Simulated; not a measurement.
# PtSeS: further runs on a relaxed guess, part 2 of 4

Aim: for this structure of PtSeS, fit an equation of state.

DFT PBE, scalar-relativistic, plane waves, PAW. The steps go on from the part before.

### 6 Point at V/V0 = 0.94

The input, input.yaml:

```yaml
crystal:
  lattice:
    - [3.6265103604, 2.9e-09, 0.0]
    - [-1.8132551827, 3.1406500977, 0.0]
    - [0.0, 0.0, 6.0384573668]
  atoms:
    - { symbol: Pt, position: [0.3333333333, 0.6666666667, 0.0071324087] }
    - { symbol: Se, position: [0.0, 0.0, 0.7885892938] }
    - { symbol: S, position: [0.6666666667, 0.3333333333, 0.2042782876] }
basis:
  ecutwfc: 420
kpoints:
  mp_grid: { grid: [12, 12, 4] }
hamiltonian:
  xc: pbe
scf:
  occupations: { method: gaussian, width: 0.02 }
output:
  forces: true
  stress: true
  eigenvalues: true
relax:
  adjacent_minimum: "off"
  f_tol: 0.01
  max_steps: 30
  cell: { stress_tol: 0.1, fix: [volume] }
```

Started as:

```console
$ dft run input.yaml --threads 1 --pin off --max-ram 2560MiB --backend cpu --events-out ev --progress --plain --runs-dir out
```

Log (excerpt; [...] marks lines left out):

```text
[...]
relax step   6: F+E_penalty+E_count = -18895.26908099 eV  Δ(F+E_penalty+E_count) = -1.327e-5 eV  max|allowed force component| = 3.326e-4 eV/Å  Δτ_max = 0.0000 Å  P = +0.216 GPa  Ω = 68.776 Å³  fix = [volume]  reactions: volume +0.216 GPa  stress off target by 2.05e-4 GPa on what of the [...]
SCF converged after 7 iterations
Free energy (F): -18895.269081 eV
[...]
E sigma→0 (E₀):  -18895.269081 eV
[...]
    - [3.6652256366914715, 2.9242642777101226e-9, -3.2720057926287532e-18]
    - [-1.8326128208782229, 3.174178510514676, -2.467290073861421e-19]
    - [-5.448176210420745e-18, -3.6198863255282714e-18, 5.9115643061293435]
  atoms:
    - { symbol: Pt, position: [0.3333333333333334, 0.6666666666666666, 0.007363516401278217] }
    - { symbol: Se, position: [-1.1213991980654167e-18, -7.109386034118349e-19, 0.781928202094044] }
    - { symbol: S, position: [0.6666666666666667, 0.33333333333333326, 0.21070827160467803] }
```

Wall time 32 s (1 thread of Intel Xeon 6975P-C (Granite Rapids), shared host); peak memory 0.49 GiB.

### 7 Changing settings: no relaxation

The input, input.yaml:

```yaml
crystal:
  lattice:
    - [3.6652256367, 2.9e-09, 0.0]
    - [-1.8326128209, 3.1741785105, 0.0]
    - [0.0, 0.0, 5.9115643061]
  atoms:
    - { symbol: Pt, position: [0.3333333333, 0.6666666667, 0.0073635164] }
    - { symbol: Se, position: [0.0, 0.0, 0.7819282021] }
    - { symbol: S, position: [0.6666666667, 0.3333333333, 0.2107082716] }
basis:
  ecutwfc: 420
kpoints:
  mp_grid: { grid: [12, 12, 4] }
hamiltonian:
  xc: pbe
scf:
  occupations: { method: gaussian, width: 0.02 }
output:
  forces: true
  eigenvalues: true
  stress: true
```

Started as:

```console
$ dft run input.yaml --threads 1 --pin off --max-ram 2560MiB --backend cpu --events-out ev --progress --plain --runs-dir out
```

Log (excerpt; [...] marks lines left out):

```text
Warning: RAYON_NUM_THREADS=1 ignored (pool sized by the plan → 1); use --threads N
[...]
Pseudopotentials: kind: paw
Pseudopotential: Pt, paw, valence charge 18, recommended cutoff 420 eV (normal), Pt.paw
Pseudopotential: Se, paw, valence charge 16, recommended cutoff 420 eV (normal), Se.paw
Pseudopotential: S, paw, valence charge 6, recommended cutoff 420 eV (normal), S.paw
Functional definition: PBE
[...]
Crystal: 3 atoms, lattice volume = 68.776 Å³
[...]
Fermi energy:    9.298318 eV
[...]
--- Forces (eV/Å), atoms counted from 1 ---
  atom   1  Pt    -0.00000000     0.00000000    -0.00025093
  atom   2  Se     0.00000000    -0.00000000     0.00035314
  atom   3  S     -0.00000000     0.00000000    -0.00008728
[...]
--- Stress (GPa, compression-positive) ---
        0.215403      -0.000000      -0.000000
       -0.000000       0.215403       0.000000
       -0.000000       0.000000       0.215905
  P = ⅓ Tr σ = 0.2156 GPa (2.156 kbar)
--- Band table (eV; the first three rows and the last of 69) ---
[... band rows left out ...]
[...]
```

It took 5 s on 1 thread of Intel Xeon 6975P-C (Granite Rapids), shared host; peak memory 0.45 GiB.

| run | ending | energy change | pressure (GPa) | gap (eV) | force (eV/Å) | cycles | time |
| --- | --- | --- | --- | --- | --- | --- | --- |
| step 6 | converged | 0 | 0.2 | 0.87 | 0.00 | - | 32 s |
| variant | converged | 0.0 meV/atom | 0.2 | 0.87 | 0.00 | 8 | 5 s |


### 8 Volume × 1.06

The input, input.yaml:

```yaml
crystal:
  lattice:
    - [3.7003012326, 2.9e-09, 0.0]
    - [-1.8501506188, 3.2045548677, 0.0]
    - [0.0, 0.0, 6.5404510601]
  atoms:
    - { symbol: Pt, position: [0.3333333333, 0.6666666667, 0.0066506286] }
    - { symbol: Se, position: [0.0, 0.0, 0.8008023588] }
    - { symbol: S, position: [0.6666666667, 0.3333333333, 0.1925470026] }
basis:
  ecutwfc: 420
kpoints:
  mp_grid: { grid: [12, 12, 4] }
hamiltonian:
  xc: pbe
scf:
  occupations: { method: gaussian, width: 0.02 }
output:
  forces: true
  stress: true
  eigenvalues: true
relax:
  adjacent_minimum: "off"
  f_tol: 0.01
  max_steps: 30
  cell: { stress_tol: 0.1, fix: [volume] }
```

Started as:

```console
$ dft run input.yaml --threads 1 --pin off --max-ram 2560MiB --backend cpu --events-out ev --progress --plain --runs-dir out
```

Log (excerpt; [...] marks lines left out):

```text
[...]
relax step   5: F+E_penalty+E_count = -18895.27026558 eV  Δ(F+E_penalty+E_count) = +1.430e-5 eV  max|allowed force component| = 8.729e-3 eV/Å  Δτ_max = 0.0000 Å  P = -0.134 GPa  Ω = 77.555 Å³  fix = [volume]  reactions: volume -0.134 GPa  stress off target by 2.95e-2 GPa on what of the [...]
SCF converged after 6 iterations
Free energy (F): -18895.270266 eV
[...]
E sigma→0 (E₀):  -18895.270266 eV
[...]
  cell:  # Å, volume = 77.5555 Å³
    - [3.664839962284124, 2.865647477440383e-9, 2.3069801733709793e-18]
    - [-1.8324199836237856, 3.173844506709632, -1.478811554028765e-18]
    - [4.0776925914551755e-18, -6.639764999019842e-19, 6.667635223616668]
  atoms:
    - { symbol: Pt, position: [0.3333333333333333, 0.6666666666666666, 0.006463401488764718] }
    - { symbol: Se, position: [6.380256245657843e-19, -6.651836305011668e-28, 0.8064337785463873] }
    - { symbol: S, position: [0.6666666666666665, 0.33333333333333326, 0.18710280996484788] }
```

It took 30 s on 1 thread of Intel Xeon 6975P-C (Granite Rapids), shared host; peak memory 0.49 GiB.

### 9 Changing settings: ecutrho_ratio 12, dispersion d3bj, eigensolver.kind davidson

The input, input.yaml:

```yaml
crystal:
  lattice:
    - [3.6648399623, 2.9e-09, 0.0]
    - [-1.8324199836, 3.1738445067, 0.0]
    - [0.0, 0.0, 6.6676352236]
  atoms:
    - { symbol: Pt, position: [0.3333333333, 0.6666666667, 0.0064634015] }
    - { symbol: Se, position: [0.0, 0.0, 0.8064337785] }
    - { symbol: S, position: [0.6666666667, 0.3333333333, 0.18710281] }
basis:
  ecutwfc: 420
  ecutrho_ratio: 12
kpoints:
  mp_grid: { grid: [12, 12, 4] }
hamiltonian:
  xc: pbe
  dispersion: d3bj
scf:
  occupations: { method: gaussian, width: 0.02 }
  eigensolver: { kind: davidson }
output:
  forces: true
  eigenvalues: true
  stress: true
```

Started as:

```console
$ dft run input.yaml --threads 1 --pin off --max-ram 2560MiB --backend cpu --events-out ev --progress --plain --runs-dir out
```

Log (excerpt; [...] marks lines left out):

```text
Warning: RAYON_NUM_THREADS=1 ignored (pool sized by the plan → 1); use --threads N
[...]
Pseudopotentials: kind: paw
Pseudopotential: Pt, paw, valence charge 18, recommended cutoff 420 eV (normal), Pt.paw
Pseudopotential: Se, paw, valence charge 16, recommended cutoff 420 eV (normal), Se.paw
Pseudopotential: S, paw, valence charge 6, recommended cutoff 420 eV (normal), S.paw
Functional definition: PBE
[...]
Crystal: 3 atoms, lattice volume = 77.555 Å³
[...]
Fermi energy:    7.578966 eV
[...]
--- Forces (eV/Å), atoms counted from 1 ---
  atom   1  Pt    -0.00000000     0.00000000     0.01179177
  atom   2  Se     0.00000000     0.00000000     0.01033476
  atom   3  S      0.00000000     0.00000000    -0.02203185
[...]
--- Stress (GPa, compression-positive) ---
       -2.311142      -0.000000      -0.000000
       -0.000000      -2.311142       0.000000
       -0.000000      -0.000000      -1.776501
  P = ⅓ Tr σ = -2.1329 GPa (-21.329 kbar)
--- Band table (eV; the first three rows and the last of 69) ---
[... band rows left out ...]
[...]
```

Run time: 8.5 s. Hardware: 1 thread of Intel Xeon 6975P-C (Granite Rapids), shared host; peak memory 0.58 GiB.

| run | ending | energy change | pressure (GPa) | gap (eV) | force (eV/Å) | cycles | time |
| --- | --- | --- | --- | --- | --- | --- | --- |
| step 8 | converged | 0 | -0.1 | 1.23 | 0.01 | - | 30 s |
| variant | converged | -335.9 meV/atom (offset of the dispersion model) | -2.1 | 1.23 | 0.02 | 8 | 8.5 s |

Changing the numerical grids, dispersion term and solver moves the energy by -335.9 meV/atom, and the pressure goes from -0.1 to -2.1 GPa.

### 10 The cell scaled to 0.91 of its volume

The input, input.yaml:

```yaml
crystal:
  lattice:
    - [3.6258115537, 2.9e-09, 0.0]
    - [-1.8129057793, 3.1400449134, 0.0]
    - [0.0, 0.0, 5.8479941717]
  atoms:
    - { symbol: Pt, position: [0.3333333333, 0.6666666667, 0.0073635164] }
    - { symbol: Se, position: [0.0, 0.0, 0.7819282021] }
    - { symbol: S, position: [0.6666666667, 0.3333333333, 0.2107082716] }
basis:
  ecutwfc: 420
kpoints:
  mp_grid: { grid: [12, 12, 4] }
hamiltonian:
  xc: pbe
scf:
  occupations: { method: gaussian, width: 0.02 }
output:
  forces: true
  stress: true
  eigenvalues: true
relax:
  adjacent_minimum: "off"
  f_tol: 0.01
  max_steps: 30
  cell: { stress_tol: 0.1, fix: [volume] }
```

Started as:

```console
$ dft run input.yaml --threads 1 --pin off --max-ram 2560MiB --backend cpu --events-out ev --progress --plain --runs-dir out
```

Log (excerpt; [...] marks lines left out):

```text
[...]
relax step   5: F+E_penalty+E_count = -18895.26485926 eV  Δ(F+E_penalty+E_count) = -1.157e-5 eV  max|allowed force component| = 7.945e-3 eV/Å  Δτ_max = 0.0000 Å  P = +0.409 GPa  Ω = 66.581 Å³  fix = [volume]  reactions: volume +0.409 GPa  stress off target by 2.31e-2 GPa on what of the [...]
SCF converged after 7 iterations
Free energy (F): -18895.264859 eV
[...]
E sigma→0 (E₀):  -18895.264859 eV
[...]
    - [3.6658903012408843, 2.8961716677631123e-9, 1.270506835240102e-18]
    - [-1.8329451531286003, 3.1747541269135082, -1.2705068363991183e-18]
    - [2.049173394955822e-18, -1.1830908111939547e-18, 5.720822305218413]
  atoms:
    - { symbol: Pt, position: [0.3333333333333333, 0.6666666666666666, 0.007555628087630924] }
    - { symbol: Se, position: [2.4468329558839384e-19, -2.446832962580304e-19, 0.7748279417830766] }
    - { symbol: S, position: [0.6666666666666666, 0.33333333333333326, 0.2176164202292925] }
```

Wall time 25 s (1 thread of Intel Xeon 6975P-C (Granite Rapids), shared host); peak memory 0.46 GiB.

### 11 Changed: pseudopotentials.kind paw, pseudopotentials.source jth, eigensolver.kind davidson, chi_scale 0.3, ecutwfc left out

The input, input.yaml:

```yaml
crystal:
  lattice:
    - [3.6658903012, 2.9e-09, 0.0]
    - [-1.8329451531, 3.1747541269, 0.0]
    - [0.0, 0.0, 5.7208223052]
  atoms:
    - { symbol: Pt, position: [0.3333333333, 0.6666666667, 0.0075556281] }
    - { symbol: Se, position: [0.0, 0.0, 0.7748279418] }
    - { symbol: S, position: [0.6666666667, 0.3333333333, 0.2176164202] }
kpoints:
  mp_grid: { grid: [12, 12, 4] }
hamiltonian:
  xc: pbe
  pseudopotentials: { kind: paw, source: jth }
scf:
  occupations: { method: gaussian, width: 0.02 }
  eigensolver: { kind: davidson }
  initial_density: { chi_scale: 0.3 }
output:
  forces: true
  eigenvalues: true
  stress: true
```

Started as:

```console
$ dft run input.yaml --threads 1 --pin off --max-ram 2560MiB --backend cpu --events-out ev --progress --plain --runs-dir out
```

Log (excerpt; [...] marks lines left out):

```text
Warning: <dir> the checks of this Pt dataset prove no rule for summing its radial tables, as where they were carried onto another mesh than they were made on, and Gregory's rule is taken, under which a leading mesh point left out moves its sums only by what lay on the interval it spanned. [...]
Warning: <dir> the checks of this Se dataset prove no rule for summing its radial tables, as where they were carried onto another mesh than they were made on, and Gregory's rule is taken, under which a leading mesh point left out moves its sums only by what lay on the interval it spanned. [...]
Warning: <dir> the checks of this S dataset prove no rule for summing its radial tables, as where they were carried onto another mesh than they were made on, and Gregory's rule is taken, under which a leading mesh point left out moves its sums only by what lay on the interval it spanned. [...]
Warning: RAYON_NUM_THREADS=1 ignored (pool sized by the plan → 1); use --threads N
[...]
SCF iter   9: F=-13646.233694 eV  HF=-13646.233694 eV  |F-HF|=1.42e-8  |Δ(HF+E_count)|=   6.07e-8  Δρ=2.71e-6  dr2=8.94e-9  ethr=1.38e-10  ⟨swp⟩=5.7  Hψ=3519  notcnv=0
[...]
SCF converged after 9 iterations
Free energy (F): -13646.233694 eV
[...]
E sigma→0 (E₀):  -13646.233694 eV
Fermi energy:    7.732777 eV
[...]
--- Forces (eV/Å), atoms counted from 1 ---
  atom   1  Pt    -0.00000000    -0.00000000     0.05406632
  atom   2  Se     0.00000000     0.00000000    -0.09031034
  atom   3  S     -0.00000000     0.00000000     0.03623422
[...]
--- Stress (GPa, compression-positive) ---
        0.945946      -0.000000      -0.000000
       -0.000000       0.945946       0.000000
       -0.000000       0.000000       0.767223
  P = ⅓ Tr σ = 0.8864 GPa (8.864 kbar)
--- Band table (eV; the first three rows and the last of 69) ---
  k-point 0: bands = ["-7.2135", "-4.9691", "1.3928", "1.5749", "1.5749", "4.0293", "4.0293", "5.5602", "6.7518", "6.7518", "7.2898", "9.7485", "9.7485", "11.9981"]
[...]
```

Run time: 11 s. Hardware: 1 thread of Intel Xeon 6975P-C (Granite Rapids), shared host; peak memory 0.53 GiB.

| run | ending | energy change | pressure (GPa) | gap (eV) | force (eV/Å) | cycles | time |
| --- | --- | --- | --- | --- | --- | --- | --- |
| step 10 | converged | - | 0.4 | 0.74 | 0.01 | - | 25 s |
| variant | converged | not comparable | 0.9 | 0.71 | 0.09 | 9 | 11 s |

Total energies don't compare across a change of potentials; the pressure goes from 0.4 to 0.9 GPa, the gap on the mesh goes from 0.74 to 0.71 eV and the largest force goes from 0.01 to 0.09 eV/Å. The cutoff changed too.

(Continued in part 3 of 4.)
